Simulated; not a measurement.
# LaMgGa, settings compared

The input file (plane waves):

```yaml
crystal:
  lattice:
    - [7.59013, 0.0, 0.0]
    - [-3.795065, 6.573251, 0.0]
    - [0.0, 0.0, 4.588824]
  atoms:
    - { symbol: Ga, position: [0.3333, 0.6667, 0.5] }
    - { symbol: Ga, position: [0.6667, 0.3333, 0.5] }
    - { symbol: Ga, position: [0.0, 0.0, 0.0] }
    - { symbol: Mg, position: [0.2415, 0.0, 0.5] }
    - { symbol: Mg, position: [0.7585, 0.7585, 0.5] }
    - { symbol: Mg, position: [0.0, 0.2415, 0.5] }
    - { symbol: La, position: [0.57829, 0.0, 0.0] }
    - { symbol: La, position: [0.42171, 0.42171, 0.0] }
    - { symbol: La, position: [0.0, 0.57829, 0.0] }
  symmetry: { tolerance: 0.0003 }
kpoints:
  mp_grid: { grid: [3, 3, 4], shift: [0, 0, 0] }
magnetization:
  spin_polarized: false
scf:
  occupations: { method: fermi_dirac }
hamiltonian:
  pseudopotentials: { kind: paw }
  xc: pbe
basis:
  ecutwfc: 420
output:
  forces: true
  stress: true
  eigenvalues: true
```

The command:

```bash
dft run input.yaml --threads 1 --pin off --max-ram 2560MiB --backend cpu --events-out ev --progress --plain --runs-dir out
```

Origin of the cell: a database entry, scaled a little.

The smearing width isn't typed, so it takes its default of 0.1 eV.

Output of this run (shortened):

```
SCF iter   1: F=—  HF=-35875.130779 eV  Δρ=1.35e-3  dr2=6.69e-3
SCF iter   2: F=—  HF=-35875.133206 eV  Δρ=8.19e-4  dr2=1.95e-3
SCF iter   3: F=—  HF=-35875.133619 eV  Δρ=2.79e-4  dr2=3.14e-4
SCF iter   4: F=—  HF=-35875.133553 eV  Δρ=1.18e-4  dr2=5.05e-5
SCF iter   5: F=—  HF=-35875.133572 eV  Δρ=6.43e-5  dr2=1.52e-5
SCF iter   6: F=—  HF=-35875.133571 eV  Δρ=2.10e-5  dr2=1.30e-6
SCF iter   7: F=—  HF=-35875.133571 eV  Δρ=8.91e-6  dr2=2.76e-7
SCF iter   8: F=-35875.133571 eV  HF=-35875.133571 eV  Δρ=3.01e-6  dr2=4.10e-8
SCF 1 converged in 8 iterations: F = -35875.133571 eV  dr2 = 4.10e-8
SCF converged after 8 iterations
Free energy (F): -35875.133571 eV
Harris-Foulkes:  -35875.133571 eV  (|F-HF|=1.42e-8)
Internal energy: -35874.981108 eV  (E = F + TS)
E sigma→0 (E₀):  -35875.057339 eV
Entropy (-TS):   -0.152462 eV (-16.940 meV/atom)
Fermi energy:    9.335208 eV
--- Per-component energies (eV) ---
  E_band       = -1246.532663
  E_kinetic    = 1148.464557
  E_local      = -11869.792099  (includes V_loc(G=0)·N_el)
  E_nonlocal   = 1836.875274
  E_hartree    = 4928.739273
  E_xc         = -712.846707
  E_vxc        = -729.308269  (∫ρ·V_xc dr)
  E_paw        = -23082.102273  (= ΣΔE_a)
  E_vpaw       = -1490.251772  (= ΣTr[D̂ρ^β])
  E_aug_tail   = -0.000377  (compensation charges beyond the density's cutoff)
  E_ewald      = -8124.318757
  E_smearing   = -0.152462  (= −TS)
  Σ components = -35875.133571   (vs F -35875.133571, Δ=0.00e0)
--- Forces (eV/Å), atoms counted from 1 ---
  atom   1  Ga     0.000000     0.000000     0.000000
  atom   2  Ga     0.000000     0.000000     0.000000
  atom   3  Ga     0.000000     0.000000     0.000000
  atom   4  Mg    -0.012069     0.000000     0.000000
  atom   5  Mg     0.006034     0.010452     0.000000
  atom   6  Mg     0.006034    -0.010452     0.000000
  atom   7  La     0.029007    -0.000000     0.000000
  atom   8  La    -0.014503    -0.025121     0.000000
  atom   9  La    -0.014503     0.025121     0.000000
  max |Σ_I F_I| component: 8.67e-17 eV/Å
--- Stress (GPa, compression-positive) ---
        0.406041      -0.000000       0.000000
       -0.000000       0.406041       0.000000
        0.000000       0.000000       1.100096
  P = ⅓ Tr σ = 0.6374 GPa (6.374 kbar)
```

The same input was run again with these changes:

1. `scf.convergence.dr2_threshold` default → 1.0e-06
2. `kpoints.mp_grid.grid` [3, 3, 4] → [2, 2, 2]
3. `hamiltonian.dispersion` default → d4; `scf.mixing.preconditioner` default → resta
4. `basis.ecutwfc` 420 → "500 eV"; `scf.lower_state_search` default → standard

```
 run        end  SCF iterations  P (GPa)  max force component (eV/Å)  gap on mesh (eV)  moment (μB)  ΔE(σ→0) (meV/atom)
base  converged               8     0.64                       0.029              none            –                   0
   1  converged               7     0.64                       0.029              none            –                0.00
   2  converged               9     0.60                       0.079              none            –               65.06
   3  converged               7    -0.99                       0.035              none            –                   –
   4  converged               9     0.64                       0.029              none            –               -0.53
```

Energies are compared only where functional, datasets, charge and starting cell are the same.

Not properties of the system: run 2 (too coarse or loose: `kpoints.mp_grid.grid` = [2, 2, 2]).

Caveats of the base run: no spin-orbit coupling, though heavy elements are present; the k mesh is coarse if the cell is a metal.

Run 1: the SCF threshold is loose for forces.

The base run took 11 s on 1 thread of Arm Neoverse V2, on a shared host, peak memory 0.47 GiB, from the program's own first density.
